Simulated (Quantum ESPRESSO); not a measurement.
# TaRu (Cmmm) in Quantum ESPRESSO: single point with PBEsol

Aim: the single point of TaRu with PBEsol.

Everything below comes from runs of Quantum ESPRESSO 7.5. Logs are shortened: lines on timing, memory, paths and dates and some standing lists are left out, and cuts for length are marked.

### 1 The structure

Symmetry: Cmmm, No. 65, orthorhombic system. Conventional cell: a = 3.308 Å, b = 4.683 Å, c = 4.162 Å, α = 90.00°, β = 90.00°, γ = 90.00°. Ta (site symmetry mmm) is surrounded by 4 Ru at 2.66 Å and 4 Ta at 2.87 Å. Ru (site symmetry mmm) is surrounded by 4 Ta at 2.66 Å and 4 Ru at 2.87 Å.

The cell comes from a database or a generator and needn't be the stable form of this composition.

### 2 Single point, PBEsol

File run.py:

```python
import numpy as np
from ase.calculators.espresso import Espresso, EspressoProfile
from ase.io import read

atoms = read('TaRu.xyz')

input_data = {
    'control': {'calculation': 'scf', 'prefix': 'pwscf', 'outdir': './tmp', 'tprnfor': True, 'tstress': True, 'disk_io': 'nowf'},
    'system': {'ecutwfc': 56.0, 'ecutrho': 448.0, 'nbnd': 22, 'occupations': 'smearing', 'smearing': 'fd', 'degauss': 0.00367493},
    'electrons': {'conv_thr': 4e-10, 'electron_maxstep': 120, 'mixing_beta': 0.5},
}
pseudopotentials = {'Ru': 'ru_pbesol_v1.2.uspp.F.UPF', 'Ta': 'ta_pbesol_v1.uspp.F.UPF'}
profile = EspressoProfile(command='mpirun -n 2 pw.x -nk 2', pseudo_dir='pseudo')
dft = Espresso(profile=profile, input_data=input_data, pseudopotentials=pseudopotentials, kpts=(10, 10, 7), koffset=(0, 0, 0))
atoms.calc = dft

print(f'energy {atoms.get_potential_energy():.8f} eV')
print('forces (eV/A)')
print(np.round(atoms.get_forces(), 6))
print('stress (eV/A^3, Voigt)')
print(np.round(atoms.get_stress(), 8))
print(f'Fermi level {dft.get_fermi_level():.4f} eV')
```

File TaRu.xyz:

```xyz
2
Lattice="1.6541220000 -2.3416130000 0.0000000000 1.6541220000 2.3416130000 0.0000000000 0.0000000000 0.0000000000 4.1624230000" Properties=species:S:1:pos:R:3 pbc="T T T"
Ta     1.6541220000      0.0000000000      2.0812115000
Ru     0.0000000000      0.0000000000      0.0000000000
```

Potentials or basis: GBRV 1.5 PBEsol.

Run with:

```sh
$ OMP_NUM_THREADS=1 python run.py
```

Standard output:

```text
energy -4571.72061324 eV
forces (eV/A)
[[0. 0. 0.]
 [0. 0. 0.]]
stress (eV/A^3, Voigt)
[ 0.05004051  0.0647549   0.05394911 -0.         -0.          0.        ]
Fermi level 20.4780 eV
```

espresso.pwi:

```text
&CONTROL
   calculation      = 'scf'
   tstress          = .true.
   tprnfor          = .true.
   outdir           = './tmp'
   prefix           = 'pwscf'
   disk_io          = 'nowf'
   pseudo_dir       = 'pseudo'
/
&SYSTEM
   nbnd             = 22
   ecutwfc          = 56.0
   ecutrho          = 448.0
   occupations      = 'smearing'
   degauss          = 0.00367493
   smearing         = 'fd'
   ntyp             = 2
   nat              = 2
   ibrav            = 0
/
&ELECTRONS
   electron_maxstep = 120
   conv_thr         = 4e-10
   mixing_beta      = 0.5
/
&IONS
/
&CELL
/
&FCP
/
&RISM
/
ATOMIC_SPECIES
Ta 180.94788 ta_pbesol_v1.uspp.F.UPF
Ru 101.07 ru_pbesol_v1.2.uspp.F.UPF

K_POINTS automatic
10 10 7  0 0 0

CELL_PARAMETERS angstrom
1.65412200000000 -2.34161300000000 0.00000000000000
1.65412200000000 2.34161300000000 0.00000000000000
0.00000000000000 0.00000000000000 4.16242300000000

ATOMIC_POSITIONS angstrom
Ta 1.6541220000 0.0000000000 2.0812115000  
Ru 0.0000000000 0.0000000000 0.0000000000
```

espresso.pwo:

```text
This program is part of the open-source Quantum ESPRESSO suite
     for quantum simulation of materials; please cite
         "P. Giannozzi et al., J. Phys.:Condens. Matter 21 395502 (2009);
         "P. Giannozzi et al., J. Phys.:Condens. Matter 29 465901 (2017);
         "P. Giannozzi et al., J. Chem. Phys. 152 154105 (2020);
     in publications or presentations arising from this work. More details at

Warning: card &CELL ignored
Warning: card &FCP ignored
Warning: card &RISM ignored

     Message from routine setup:
     using ibrav=0 with symmetry is DISCOURAGED, use correct ibrav instead

     K-points division:     npool     =       2
     Subspace diagonalization in iterative solution of the eigenvalue problem:
     a serial algorithm will be used

     G-vector sticks info
     --------------------
     sticks:   dense  smooth     PW     G-vecs:    dense   smooth      PW
     Sum         981     487    165                34769    12295    2305

     Using Slab Decomposition

     bravais-lattice index     =            0
     lattice parameter (alat)  =       5.4177  a.u.
     unit-cell volume          =     217.5983 (a.u.)^3
     number of atoms/cell      =            2
     number of atomic types    =            2
     number of electrons       =        29.00
     number of Kohn-Sham states=           22
     kinetic-energy cutoff     =      56.0000  Ry
     charge density cutoff     =     448.0000  Ry
     scf convergence threshold =      4.0E-10
     mixing beta               =       0.5000
     number of iterations used =            8  plain     mixing
     Exchange-correlation= SLA  PW   PSX  PSC
                           (   1   4  10   8   0   0   0)

     celldm(1)=   5.417707  celldm(2)=   0.000000  celldm(3)=   0.000000
     celldm(4)=   0.000000  celldm(5)=   0.000000  celldm(6)=   0.000000

     crystal axes: (cart. coord. in units of alat)
               a(1) = (   0.576967  -0.816768   0.000000 )
               a(2) = (   0.576967   0.816768   0.000000 )
               a(3) = (   0.000000   0.000000   1.451876 )

     reciprocal axes: (cart. coord. in units 2 pi/alat)
               b(1) = (  0.866601 -0.612169  0.000000 )
               b(2) = (  0.866601  0.612169 -0.000000 )
               b(3) = ( -0.000000  0.000000  0.688764 )

     PseudoPot. # 1 for Ta read from file:
     ta_pbesol_v1.uspp.F.UPF
     Pseudo is Ultrasoft + core correction, Zval = 13.0
     Generated by new atomic code, or converted to UPF format
     Using radial grid of  921 points,  7 beta functions with:
                l(1) =   0
                l(2) =   0
                l(3) =   1
                l(4) =   1
                l(5) =   2
                l(6) =   2
                l(7) =   3
     Q(r) pseudized with  6 coefficients,  rinner =    1.300   1.300   1.300
                                                       1.300   1.300   1.300
                                                       1.300

     PseudoPot. # 2 for Ru read from file:
     ru_pbesol_v1.2.uspp.F.UPF
     Pseudo is Ultrasoft + core correction, Zval = 16.0
     Generated by new atomic code, or converted to UPF format
     Using radial grid of  967 points,  6 beta functions with:
                l(1) =   0
                l(2) =   0
                l(3) =   1
                l(4) =   1
                l(5) =   2
                l(6) =   2
     Q(r) pseudized with  8 coefficients,  rinner =    1.300   1.300   1.300
                                                       1.300   1.300

     atomic species   valence    mass     pseudopotential
     Ta               13.00   180.94788     Ta( 1.00)
     Ru               16.00   101.07000     Ru( 1.00)

      8 Sym. Ops., with inversion, found

   Cartesian axes

     site n.     atom                  positions (alat units)
         1        Ta     tau(   1) = (   0.5769669   0.0000000   0.7259381  )
         2        Ru     tau(   2) = (   0.0000000   0.0000000   0.0000000  )

     number of k points=   124  Fermi-Dirac smearing, width (Ry)=  0.0037

     Number of k-points >= 100: set verbosity='high' to print them.

     Dense  grid:    34769 G-vectors     FFT dimensions: (  40,  40,  54)

     Smooth grid:    12295 G-vectors     FFT dimensions: (  25,  25,  40)

     Initial potential from superposition of free atoms

     starting charge      27.9990, renormalised to      29.0000

     negative rho (up, down):  1.700E-01 0.000E+00
     Starting wfcs are   26 randomized atomic wfcs

     Self-consistent Calculation

     iteration #  1     ecut=    56.00 Ry     beta= 0.50
     Davidson diagonalization with overlap
     ethr =  1.00E-02,  avg # of iterations =  3.3

     negative rho (up, down):  1.698E-01 0.000E+00

     total energy              =    -335.81667113 Ry
     estimated scf accuracy    <       0.77265668 Ry

     iteration #  2     ecut=    56.00 Ry     beta= 0.50
     Davidson diagonalization with overlap
     ethr =  2.66E-03,  avg # of iterations =  2.0

     negative rho (up, down):  1.693E-01 0.000E+00

     total energy              =    -335.67848874 Ry
     estimated scf accuracy    <       1.74399758 Ry

     iteration #  3     ecut=    56.00 Ry     beta= 0.50
     Davidson diagonalization with overlap
     ethr =  2.66E-03,  avg # of iterations =  1.9

     negative rho (up, down):  1.706E-01 0.000E+00

     total energy              =    -335.95177493 Ry
     estimated scf accuracy    <       0.65911159 Ry

     iteration #  4     ecut=    56.00 Ry     beta= 0.50
     Davidson diagonalization with overlap
     ethr =  2.27E-03,  avg # of iterations =  1.0

     negative rho (up, down):  1.712E-01 0.000E+00

     total energy              =    -336.01479035 Ry
     estimated scf accuracy    <       0.00307812 Ry

     iteration #  5     ecut=    56.00 Ry     beta= 0.50
     Davidson diagonalization with overlap
     ethr =  1.06E-05,  avg # of iterations =  4.0

     negative rho (up, down):  1.714E-01 0.000E+00

     total energy              =    -336.01528091 Ry
     estimated scf accuracy    <       0.00014915 Ry

     iteration #  6     ecut=    56.00 Ry     beta= 0.50
     Davidson diagonalization with overlap
     ethr =  5.14E-07,  avg # of iterations =  2.0

     negative rho (up, down):  1.715E-01 0.000E+00

     total energy              =    -336.01529504 Ry
     estimated scf accuracy    <       0.00001280 Ry

     iteration #  7     ecut=    56.00 Ry     beta= 0.50
     Davidson diagonalization with overlap
     ethr =  4.41E-08,  avg # of iterations =  2.0

     negative rho (up, down):  1.715E-01 0.000E+00

     total energy              =    -336.01529670 Ry
     estimated scf accuracy    <       0.00000024 Ry

     iteration #  8     ecut=    56.00 Ry     beta= 0.50
     Davidson diagonalization with overlap
     ethr =  8.19E-10,  avg # of iterations =  4.0

     negative rho (up, down):  1.715E-01 0.000E+00

     total energy              =    -336.01529681 Ry
     estimated scf accuracy    <       0.00000016 Ry

     iteration #  9     ecut=    56.00 Ry     beta= 0.50
     Davidson diagonalization with overlap
     ethr =  5.37E-10,  avg # of iterations =  1.0

     negative rho (up, down):  1.714E-01 0.000E+00

     total energy              =    -336.01529682 Ry
     estimated scf accuracy    <          5.3E-09 Ry

     iteration # 10     ecut=    56.00 Ry     beta= 0.50
     Davidson diagonalization with overlap
     ethr =  1.82E-11,  avg # of iterations =  2.0

     negative rho (up, down):  1.714E-01 0.000E+00

     End of self-consistent calculation

     Number of k-points >= 100: set verbosity='high' to print the bands.

     the Fermi energy is    20.4780 ev

!    total energy              =    -336.01529682 Ry
     estimated scf accuracy    <          2.2E-10 Ry
     smearing contrib. (-TS)   =      -0.00145065 Ry
     internal energy E=F+TS    =    -336.01384617 Ry

     The total energy is F=E-TS. E is the sum of the following terms:
     one-electron contribution =     -60.01726744 Ry
     hartree contribution      =      47.16970262 Ry
     xc contribution           =     -67.76043186 Ry
     ewald contribution        =    -255.40584950 Ry

     convergence has been achieved in  10 iterations

     negative rho (up, down):  1.714E-01 0.000E+00

     Forces acting on atoms (cartesian axes, Ry/au):

     atom    1 type  1   force =     0.00000000    0.00000000    0.00000000
     atom    2 type  2   force =     0.00000000    0.00000000    0.00000000

     Total force =     0.000000     Total SCF correction =     0.000000

     Computing stress (Cartesian axis) and pressure

     negative rho (up, down):  1.714E-01 0.000E+00
          total   stress  (Ry/bohr**3)                   (kbar)     P=      -90.12
  -0.00054501  -0.00000000   0.00000000          -80.17       -0.00        0.00
  -0.00000000  -0.00070527   0.00000000           -0.00     -103.75        0.00
   0.00000000   0.00000000  -0.00058758            0.00        0.00      -86.44

=------------------------------------------------------------------------------=
   JOB DONE.
=------------------------------------------------------------------------------=
```

Run time: 26 s. Hardware: 2 MPI ranks of Arm Neoverse V2, shared host; peak memory 0.38 GiB.

What came out:

```yaml
Free_energy: -4571.7210 eV
Pressure: -9.0 GPa
Band_gap_on_the_k_mesh: none (metal or under the smearing width)
```

Stress tensor (GPa, compression positive):
```
 -8.02   0.00   0.00
  0.00 -10.37   0.00
  0.00   0.00  -8.64
```
